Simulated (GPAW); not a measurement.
# Fe (P6_3/mmc) in GPAW: reference runs

Reference runs on Fe: the cell as given and a disturbed copy.

All numbers are computed with GPAW 26.7.0; they aren't measurements. Logs are shortened: lines on timing, memory, paths and dates and some standing lists are left out, and cuts for length are marked. The log counts tension as positive stress, the text compression.

**1. The crystal as given**

It takes space group P6_3/mmc (No. 194, hexagonal). The conventional cell has a = 2.434 Å, b = 2.434 Å, c = 3.842 Å, α = 90.00°, β = 90.00°, γ = 120.00°. Fe (site symmetry -6m2) is surrounded by 12 Fe at 2.38 to 2.43 Å.

This isn't the form of Fe at room conditions, which is bcc.

**2. Single point, PBE, collinear spin, ferromagnetic start (atoms moved at random, drawn with an rms of 0.05 Å)**

Input file run.py:

```python
from ase.dft.bandgap import bandgap
from ase.io import read, write
from ase.units import GPa
from gpaw import GPAW, PW

atoms = read('POSCAR')
atoms.set_initial_magnetic_moments([3.0, 3.0])

calc = GPAW(mode=PW(600),
            xc='PBE',
            kpts={'size': (12, 12, 7), 'gamma': True},
            occupations={'name': 'fermi-dirac', 'width': 0.05},
            nbands=19,
            convergence={'density': 1e-05, 'energy': 1e-05},
            maxiter=150,
            txt='gpaw.txt')
atoms.calc = calc
energy = atoms.get_potential_energy()
forces = atoms.get_forces()
stress = atoms.get_stress()
calc.write('gs.gpw')
write('result.traj', atoms)
print(f'Energy: {energy:.6f} eV')
print('Forces (eV/A):')
print(forces.round(4))
print('Stress (GPa):', (stress / GPa).round(3))
print('Moments:', calc.get_magnetic_moments().round(3))
print('Fermi level:', round(calc.get_fermi_level(), 4), 'eV')
print(f'Gap: {bandgap(calc)[0]:.4f} eV, direct: {bandgap(calc, direct=True)[0]:.4f} eV')
```

Input file POSCAR:

```
Fe
1.0
    2.4341575853      0.0000000000      0.0000000000
   -1.2170787927      2.1080423057      0.0000000000
    0.0000000000      0.0000000000      3.8419344700
Fe
2
Direct
    0.6856110000      0.3258150000      0.7447250000
    0.3266630000      0.6534930000      0.2598150000
```

Potentials or basis: GPAW PAW data sets (gpaw-data 1.2.1), pw.

Started as:

```bash
$ OMP_NUM_THREADS=1 python run.py
```

gpaw.txt:

```text
__  _  _
 | _ |_)|_||  |
 |__||  | ||/\| - 26.7.0

Input parameters:
  mode=PW(ecut=600.0),
  convergence={'density': 1e-05, 'energy': 1e-05},
  kpts=MonkhorstPack(size=(12, 12, 7), gamma=True),
  maxiter=150,
  nbands=19,
  occupations=Occupations(name='fermi-dirac', width=0.05),
  xc=XC(name='PBE')

Diagonalizing LCAO Hamiltonian
Converting LCAO to pw mode

          Fe

        Fe

Atoms  # Å, Bohr magnetons
|   | symbol |         x |        y |        z |    initial magnetic moments |
|---|--------|-----------|----------|----------|-----------------------------|
| 0 |     Fe |  1.272343 | 0.686832 | 2.861185 | ( 0.0000,  0.0000,  3.0000) |
| 1 |     Fe | -0.000203 | 1.377591 | 0.998192 | ( 0.0000,  0.0000,  3.0000) |

Unit cell  # Å
| periodic |         x |        y |        z |  lengths |     angles |
|----------|-----------|----------|----------|----------|------------|
|      yes |  2.434158 | 0.000000 | 0.000000 | 2.434158 |  90.000000 |
|      yes | -1.217079 | 2.108042 | 0.000000 | 2.434158 |  90.000000 |
|      yes |  0.000000 | 0.000000 | 3.841934 | 3.841934 | 120.000000 |

Number of symmetries: 1
Symmetry operations  # r_c * U_cc + t_c -> r_c
|   | kind |            matrix            |
|---|------|------------------------------|
| 0 |  E   |  1, 0, 0,  0, 1, 0,  0, 0, 1 |

BZ-sampling:
  Number of BZ points: 1008
  Number of IBZ points: 506

  Monkhorst-Pack size: [12, 12, 7]
  Monkhorst-Pack shift: [0.041666666666666664, 0.041666666666666664, 0.0]

K-points  # in reciprocal-cell coordinates
|     |                                coordinates |     weight |
|-----|--------------------------------------------|------------|
|   0 | ( -0.00000000,  -0.00000000,   0.00000000) | 0.00099206 |
|   1 | ( -0.00000000,  -0.00000000,   0.14285714) | 0.00198413 |
|   2 | ( -0.00000000,  -0.00000000,   0.28571429) | 0.00198413 |
|   3 | ( -0.00000000,  -0.00000000,   0.42857143) | 0.00198413 |
|   4 | ( -0.00000000,   0.08333333,  -0.42857143) | 0.00198413 |
|   5 | ( -0.00000000,   0.08333333,  -0.28571429) | 0.00198413 |
|   6 | ( -0.00000000,   0.08333333,  -0.14285714) | 0.00198413 |
|   7 | ( -0.00000000,   0.08333333,   0.00000000) | 0.00198413 |
|   8 | ( -0.00000000,   0.08333333,   0.14285714) | 0.00198413 |
|   9 | ( -0.00000000,   0.08333333,   0.28571429) | 0.00198413 |
| ... |                                            |            |
| 505 | (  0.50000000,   0.50000000,   0.42857143) | 0.00198413 |

Plane wave coefficients: 693
Cutoff: 600.0 eV

Spin-components: 2 (collinear spins)
Bands:           19
Projectors:      12
Spin-degeneracy: 1
Datatype:        complex128

Parallelization:
  kpt:    1
  domain: 1
  band:   1

Density:
  Valence electrons: 16.0
  Components: 2
  Grid points: [14 14 24]
  Charge: 0.0  # |e|

Potential:
  Grid points: [14 14 24]

species:
  Fe:
    name:    Iron
    Z:       26.0
    valence: 8
    core:    18
    charge:  0.0  # [|e|]
    compensation charges:
      type: gauss
      rc: 0.33  # [Å]
      lmax: 2
    cutoffs:
      filter: 2.06  # [Å]
      core: 2.67  # [Å]
    projectors
    | kind |    occ | energy [eV] | rcut [Å] |
    |------|--------|-------------|----------|
    |   4s |  2.000 |      -5.291 |    1.164 |
    |   4p |  0.000 |      -1.326 |    1.058 |
    |   3d |  6.000 |      -7.505 |    1.058 |
    |    s |        |      21.920 |    1.164 |
    |    p |        |      25.885 |    1.058 |
    |    d |        |      19.706 |    1.058 |

    Using partial waves for Fe as LCAO basis

Reference energy: -69238.909200  # eV

eigensolver:
  PPCG
  Converge bands: occupied
  niter=2

density mixing:
  MSR1-Mixer
  Pratt-step length: 0.05
  Maximum mixing coefficient: 0.75
  Old densities: 10
  SVD Regularization: 0.005
  Good broyden scale: 1.0
  Trust region scale: 1.0
  Backstep threshold: 4.0
  History deletion threshold: 6.0
  Fourier metric: weight=20.0, sigma=0.015

occupation numbers:
  Fermi-Dirac:
    width: 0.0500  # eV

poisson solver:
  ecut: 4800.0  # eV

xc functional:
  name: PBE with 2 nearest neighbor stencil

convergence criteria:
- Maximum integral of absolute [dens]ity change: 1e-05 electrons / valence electron
- Maximum [total energy] change in last 3 cyles: 1e-05 eV / valence electron
- Maximum integral of absolute [eigenst]ate change: 4e-08 eV^2 / valence electron
maximum number of iterations: 150

SCF iterations
|iter     | |      energy | eigst |  dens |  magmom |
|---------|-|-------------|-------|-------|---------|
|iter:   1| |  -16.706860 | +0.33 |       |  +6.0106|
|iter:   2| |  -16.700432 | -1.85 | -0.80 |  +5.9226|
|iter:   3| |  -16.942796 | -1.71 | -0.84 |  +4.8427|
|iter:   4| |  -17.320370 | -1.80 | -1.08 |  +3.4284|
|iter:   5| |  -14.041960 | -0.65 | -1.01 |  -7.0302|
|iter:   6| |  -29.843429 | -0.69 | -0.51 |  -5.6691|
|iter:   7| |  -41.202432 | -0.19 | -0.19 |  -2.7530|
|iter:   8| |  -21.745402 | -0.43 | -0.22 |  -0.0476|
|iter:   9| |  -17.786546 | -1.85 | -0.49 |  +0.4639|
|iter:  10| |  -17.803348 | -2.71 | -1.05 |  +0.7012|
|iter:  11| |  -17.842634 | -3.56 | -1.12 |  +0.4497|
|iter:  12| |  -17.739542 | -2.69 | -1.13 |  +0.0503|
|iter:  13| |  -17.754246 | -2.47 | -1.32 |  +0.7345|
|iter:  14| |  -17.780031 | -3.18 | -1.58 |  +0.1916|
|iter:  15| |  -17.785097 | -3.23 | -1.46 |  +0.3172|
|iter:  16| |  -17.798622 | -3.62 | -1.70 |  +0.1386|
|iter:  17| |  -17.790248 | -3.63 | -1.64 |  +0.0021|
|iter:  18| |  -17.789593 | -5.05 | -2.26 |  +0.0102|
|iter:  19| |  -17.789700 | -5.53 | -2.99 |  +0.0064|
|iter:  20| |  -17.789746c| -5.73 | -3.36 |  +0.0033|
|iter:  21| |  -17.789753c| -6.37 | -3.68 |  +0.0008|
|iter:  22| |  -17.789750c| -6.37 | -3.69 |  -0.0027|
|iter:  23| |  -17.789748c| -7.07 | -3.84 |  -0.0042|
|iter:  24| |  -17.789755c| -6.91 | -3.84 |  -0.0020|
|iter:  25| |  -17.789756c| -7.31 | -4.11 |  -0.0006|
|iter:  26| |  -17.789756c| -7.91c| -4.47 |  -0.0001|
|iter:  27| |  -17.789756c| -8.12c| -5.00c|  -0.0000|

Converged in 27 steps
Energy contributions relative to reference atoms: (reference = -69238.909200)

Energy contributions:
  Kinetic:          11.993728
  Coulomb:         -10.257337
  Zero:              0.236068
  External:          0.000000
  Xc:              -19.752149
  Entropy:          -0.020131
  Spinorbit:         0.000000
  ----------------------------
  Free energy:     -17.799821
  Extrapolated:    -17.789756

dipole moment: (0.243075, -0.188635, 0.062077)  # |e|*Ang

Total magnetic moment: (0.000000, 0.000000, -0.000003)

Local magnetic moments
|        x |        y |         z |
|----------|----------|-----------|
| 0.000000 | 0.000000 |  0.000000 |  # Fe   0
| 0.000000 | 0.000000 | -0.000010 |  # Fe   1

Fermi level: 12.267
Eigenvalues  # (at kpt = [-0.000, -0.000, 0.000])
| band index |      eig [eV] | occ [0-1] |      eig [eV] | occ [0-1] |
|------------|---------------|-----------|---------------|-----------|
|          0 |         3.010 |     1.000 |         3.010 |     1.000 |
|          1 |         7.072 |     1.000 |         7.072 |     1.000 |
|          2 |        10.462 |     1.000 |        10.462 |     1.000 |
|          3 |        10.525 |     1.000 |        10.525 |     1.000 |
|          4 |        10.608 |     1.000 |        10.608 |     1.000 |
|          5 |        10.925 |     1.000 |        10.925 |     1.000 |
[... 9 lines left out ...]
|         15 |        37.953 |     0.000 |        37.954 |     0.000 |
|         16 |        38.009 |     0.000 |        38.008 |     0.000 |
|        ... |               |           |               |           |
|         18 |        38.191 |     0.000 |        38.137 |     0.000 |

No gap
No difference between direct/indirect transitions

Forces  # eV/Ang
|        x |        y |        z |
|----------|----------|----------|
| -0.36428 | -0.06890 |  0.79628 |  # Fe   0
|  0.36428 |  0.06890 | -0.79628 |  # Fe   1

Stress tensor  # eV/Ang^3
|         x |         y |         z |
|-----------|-----------|-----------|
| -0.089554 | -0.008372 |  0.003885 |
| -0.008372 | -0.085797 |  0.000956 |
|  0.003885 |  0.000956 | -0.109886 |

# Writing to gs.gpw (mode='')
```

stdout:

```text
Energy: -17.789756 eV
Forces (eV/A):
[[-0.3643 -0.0689  0.7963]
 [ 0.3643  0.0689 -0.7963]]
Stress (GPa): [-14.348 -13.746 -17.606   0.153   0.622  -1.341]
Moments: [ 0. -0.]
Fermi level: 12.2672 eV
Gap: 0.0000 eV, direct: 0.0000 eV
```

Wall time 11 min (1 thread of Arm Neoverse V1, shared host); peak memory 0.41 GiB.

What came out:

* Free energy: -17.7998 eV
* Pressure: 15.2 GPa
* Largest force: 0.878 eV/Å
* Band gap on the k mesh: none (metal or under the smearing width)
* Net moment: 0.00 μB per cell

Forces in eV/Å, atoms in the order of the input:
```
Fe  -0.364 -0.069  0.796
Fe   0.364  0.069 -0.796
```

Stress tensor (GPa, compression positive):
```
14.35  1.34 -0.62
 1.34 13.75 -0.15
-0.62 -0.15 17.61
```

Caveat: the starting moments collapsed, and a magnetic state may lie lower.

**3. Single point, PBE, collinear spin, ferromagnetic start**

run.py: that of step 2 with these lines changed.

```diff
@@ -1,7 +1,15 @@
+from ase import Atoms
 from ase.dft.bandgap import bandgap
-from ase.io import read, write
-from ase.units import GPa
+from ase.io import write
+from ase.units import Bohr, GPa
 from gpaw import GPAW, PW
+from gpaw.elf import elf_from_dft_calculation
 
-atoms = read('POSCAR')
+atoms = Atoms(['Fe', 'Fe'],
+              cell=[[2.4341575853, 0.0, 0.0],
+                    [-1.2170787927, 2.1080423057, 0.0],
+                    [0.0, 0.0, 3.84193447]],
+              scaled_positions=[[0.6666666667, 0.3333333333, 0.75],
+                                [0.3333333333, 0.6666666667, 0.25]],
+              pbc=True)
 atoms.set_initial_magnetic_moments([3.0, 3.0])
@@ -29 +37,7 @@
 print(f'Gap: {bandgap(calc)[0]:.4f} eV, direct: {bandgap(calc, direct=True)[0]:.4f} eV')
+
+# fields on the real-space grid
+write('density.cube', atoms, data=calc.get_pseudo_density() * Bohr**3)
+write('potential.cube', atoms, data=calc.get_electrostatic_potential())
+write('spin.cube', atoms, data=(calc.get_pseudo_density(spin=0) - calc.get_pseudo_density(spin=1)) * Bohr**3)
+write('elf.cube', atoms, data=elf_from_dft_calculation(calc).data)
```

Potentials or basis: GPAW PAW data sets (gpaw-data 1.2.1), pw.

Started as:

```bash
$ OMP_NUM_THREADS=1 python run.py
```

gpaw.txt:

```text
__  _  _
 | _ |_)|_||  |
 |__||  | ||/\| - 26.7.0

Input parameters:
  mode=PW(ecut=600.0),
  convergence={'density': 1e-05, 'energy': 1e-05},
  kpts=MonkhorstPack(size=(12, 12, 7), gamma=True),
  maxiter=150,
  nbands=19,
  occupations=Occupations(name='fermi-dirac', width=0.05),
  xc=XC(name='PBE')

Diagonalizing LCAO Hamiltonian
Converting LCAO to pw mode

          Fe

        Fe

Atoms  # Å, Bohr magnetons
|   | symbol |         x |        y |        z |    initial magnetic moments |
|---|--------|-----------|----------|----------|-----------------------------|
| 0 |     Fe |  1.217079 | 0.702681 | 2.881451 | ( 0.0000,  0.0000,  3.0000) |
| 1 |     Fe | -0.000000 | 1.405362 | 0.960484 | ( 0.0000,  0.0000,  3.0000) |

Unit cell  # Å
| periodic |         x |        y |        z |  lengths |     angles |
|----------|-----------|----------|----------|----------|------------|
|      yes |  2.434158 | 0.000000 | 0.000000 | 2.434158 |  90.000000 |
|      yes | -1.217079 | 2.108042 | 0.000000 | 2.434158 |  90.000000 |
|      yes |  0.000000 | 0.000000 | 3.841934 | 3.841934 | 120.000000 |

Number of symmetries: 12
Symmetry operations  # r_c * U_cc + t_c -> r_c
|    | kind |            matrix            |
|----|------|------------------------------|
|  0 |  σ   |  1, 1, 0,  0,-1, 0,  0, 0, 1 |
|  1 |  S6  |  1, 1, 0, -1, 0, 0,  0, 0,-1 |
|  2 |  E   |  1, 0, 0,  0, 1, 0,  0, 0, 1 |
|  3 |  C2  |  1, 0, 0, -1,-1, 0,  0, 0,-1 |
|  4 |  C2  |  0, 1, 0,  1, 0, 0,  0, 0,-1 |
|  5 |  C3  |  0, 1, 0, -1,-1, 0,  0, 0, 1 |
|  6 |  S6  |  0,-1, 0,  1, 1, 0,  0, 0,-1 |
|  7 |  σ   |  0,-1, 0, -1, 0, 0,  0, 0, 1 |
|  8 |  σ   | -1, 0, 0,  1, 1, 0,  0, 0, 1 |
|  9 |  i   | -1, 0, 0,  0,-1, 0,  0, 0,-1 |
| 10 |  C3  | -1,-1, 0,  1, 0, 0,  0, 0, 1 |
| 11 |  C2  | -1,-1, 0,  0, 1, 0,  0, 0,-1 |

BZ-sampling:
  Number of BZ points: 1008
  Number of IBZ points: 112

  Monkhorst-Pack size: [12, 12, 7]
  Monkhorst-Pack shift: [0.041666666666666664, 0.041666666666666664, 0.0]

K-points  # in reciprocal-cell coordinates
|     |                                coordinates |     weight |
|-----|--------------------------------------------|------------|
|   0 | ( -0.00000000,  -0.00000000,   0.00000000) | 0.00099206 |
|   1 | ( -0.00000000,  -0.00000000,   0.14285714) | 0.00198413 |
|   2 | ( -0.00000000,  -0.00000000,   0.28571429) | 0.00198413 |
|   3 | ( -0.00000000,  -0.00000000,   0.42857143) | 0.00198413 |
[... 77 lines left out ...]
occupation numbers:
  Fermi-Dirac:
    width: 0.0500  # eV

poisson solver:
  ecut: 4800.0  # eV

xc functional:
  name: PBE with 2 nearest neighbor stencil

convergence criteria:
- Maximum integral of absolute [dens]ity change: 1e-05 electrons / valence electron
- Maximum [total energy] change in last 3 cyles: 1e-05 eV / valence electron
- Maximum integral of absolute [eigenst]ate change: 4e-08 eV^2 / valence electron
maximum number of iterations: 150

SCF iterations
|iter     | |      energy | eigst |  dens |  magmom |
|---------|-|-------------|-------|-------|---------|
|iter:   1| |  -16.739684 | +0.34 |       |  +6.0106|
|iter:   2| |  -16.732030 | -1.88 | -0.80 |  +5.9231|
|iter:   3| |  -16.959562 | -1.96 | -0.84 |  +4.8752|
|iter:   4| |  -17.318315 | -2.19 | -1.09 |  +3.5695|
|iter:   5| |  -16.036241 | -0.99 | -0.99 |  -3.5705|
|iter:   6| |  -17.766744 | -0.98 | -0.69 |  +1.6252|
|iter:   7| |  -17.706326 | -2.68 | -1.10 |  +1.7049|
|iter:   8| |  -17.807920 | -2.34 | -1.21 |  +0.2442|
|iter:   9| |  -17.802430 | -2.33 | -1.62 |  -0.8359|
|iter:  10| |  -17.822828 | -2.99 | -1.44 |  -0.1465|
|iter:  11| |  -17.823575 | -4.51 | -2.21 |  -0.0133|
|iter:  12| |  -17.823568 | -5.51 | -2.85 |  -0.0024|
|iter:  13| |  -17.823570c| -6.68 | -3.60 |  +0.0020|
|iter:  14| |  -17.823570c| -7.54c| -4.14 |  +0.0002|
|iter:  15| |  -17.823570c| -8.22c| -4.82 |  +0.0000|
|iter:  16| |  -17.823570c| -8.84c| -5.32c|  +0.0000|

Converged in 16 steps
Energy contributions relative to reference atoms: (reference = -69238.909200)

Energy contributions:
  Kinetic:          11.482929
  Coulomb:          -9.840694
  Zero:              0.235823
  External:          0.000000
  Xc:              -19.691835
  Entropy:          -0.019589
  Spinorbit:         0.000000
  ----------------------------
  Free energy:     -17.833365
  Extrapolated:    -17.823570

dipole moment: (-0.000012, -0.000021, -0.000038)  # |e|*Ang

Total magnetic moment: (0.000000, 0.000000, 0.000009)

Local magnetic moments
|        x |        y |         z |
|----------|----------|-----------|
| 0.000000 | 0.000000 | -0.000003 |  # Fe   0
| 0.000000 | 0.000000 | -0.000003 |  # Fe   1

Fermi level: 12.269
Eigenvalues  # (at kpt = [-0.000, -0.000, 0.000])
| band index |      eig [eV] | occ [0-1] |      eig [eV] | occ [0-1] |
|------------|---------------|-----------|---------------|-----------|
|          0 |         3.006 |     1.000 |         3.006 |     1.000 |
|          1 |         7.083 |     1.000 |         7.083 |     1.000 |
|          2 |        10.503 |     1.000 |        10.503 |     1.000 |
|          3 |        10.503 |     1.000 |        10.503 |     1.000 |
|          4 |        10.656 |     1.000 |        10.656 |     1.000 |
|          5 |        11.001 |     1.000 |        11.001 |     1.000 |
[... 9 lines left out ...]
|         15 |        37.988 |     0.000 |        38.006 |     0.000 |
|         16 |        38.044 |     0.000 |        38.044 |     0.000 |
|        ... |               |           |               |           |
|         18 |        38.356 |     0.000 |        38.567 |     0.000 |

No gap
No difference between direct/indirect transitions

Forces  # eV/Ang
|        x |        y |        z |
|----------|----------|----------|
| -0.00000 |  0.00000 |  0.00008 |  # Fe   0
|  0.00000 | -0.00000 | -0.00008 |  # Fe   1

Stress tensor  # eV/Ang^3
|         x |         y |         z |
|-----------|-----------|-----------|
| -0.084339 | -0.000000 |  0.000000 |
| -0.000000 | -0.084339 |  0.000000 |
|  0.000000 |  0.000000 | -0.099540 |

# Writing to gs.gpw (mode='')
```

stdout:

```text
Energy: -17.823570 eV
Forces (eV/A):
[[-0.      0.      0.0001]
 [ 0.     -0.     -0.0001]]
Stress (GPa): [-13.513 -13.513 -15.948   0.      0.     -0.   ]
Moments: [-0. -0.]
Fermi level: 12.2694 eV
Gap: 0.0000 eV, direct: 0.0000 eV
```

Run time: 87 s. Hardware: 1 thread of Arm Neoverse V1, shared host; peak memory 0.19 GiB.

Results:

```yaml
Free_energy: -17.8334 eV
Pressure: 14.3 GPa
Band_gap_on_the_k_mesh: none (metal or under the smearing width)
Net_moment: 0.00 μB per cell
```

Caveat: the starting moments collapsed, and a magnetic state may lie lower.

**4. Equation of state, PBE, collinear spin, ferromagnetic start**

Input file run.py:

```python
from ase.eos import EquationOfState
from ase.io import Trajectory, read
from ase.units import GPa
from gpaw import GPAW, PW

atoms = read('POSCAR')
atoms.set_initial_magnetic_moments([3.0, 3.0])

traj = Trajectory('eos.traj', 'w')
volumes, energies = [], []
for x in [0.94, 0.96, 0.98, 1.0, 1.02, 1.04, 1.06]:
    a = atoms.copy()
    a.set_cell(atoms.cell * x**(1 / 3), scale_atoms=True)
    calc = GPAW(mode=PW(600),
                xc='PBE',
                kpts={'size': (12, 12, 7), 'gamma': True},
                occupations={'name': 'fermi-dirac', 'width': 0.05},
                nbands=19,
                convergence={'density': 1e-05, 'energy': 1e-05},
                maxiter=150,
                txt=f'eos-{x:.2f}.txt')
    a.calc = calc
    energies.append(a.get_potential_energy(force_consistent=True))
    volumes.append(a.get_volume())
    p = -a.get_stress()[:3].mean() / GPa
    calc.write(f'eos-{x:.2f}.gpw')
    traj.write(a)
    print(f'{x:.2f} {volumes[-1]:10.4f} A^3 {energies[-1]:14.6f} eV {p:9.3f} GPa', flush=True)

v0, e0, B = EquationOfState(volumes, energies, eos='birchmurnaghan').fit()
print(f'V0 = {v0:.4f} A^3, E0 = {e0:.6f} eV, B0 = {B / GPa:.2f} GPa')
```

Input file POSCAR:

```
Fe
1.0
    2.4341575853      0.0000000000      0.0000000000
   -1.2170787927      2.1080423057      0.0000000000
    0.0000000000      0.0000000000      3.8419344700
Fe
2
Direct
    0.6666666667      0.3333333333      0.7500000000
    0.3333333333      0.6666666667      0.2500000000
```

Started as:

```bash
$ OMP_NUM_THREADS=1 python run.py
```

It took 13 min on 1 thread of Arm Neoverse V1, shared host; peak memory 0.23 GiB.

It converged, with:

| Property | Result |
| --- | --- |
| Equilibrium volume | 10.32 Å³/atom |
| Bulk modulus at fixed shape and positions | 287 GPa |
| Pressure derivative of the bulk modulus | 4.6 |

Energy against volume, from the lowest point:
```tsv
volume (Å³/atom)	energy (meV/atom)
9.266	117.05
9.463	74.14
9.660	42.04
9.857	19.62
10.054	5.91
10.251	0.00
10.448	1.08
```

Caveat: the cell was scaled at fixed shape and fractional positions, which overstates the stiffness of a crystal with free parameters, most of all of layers and chains.
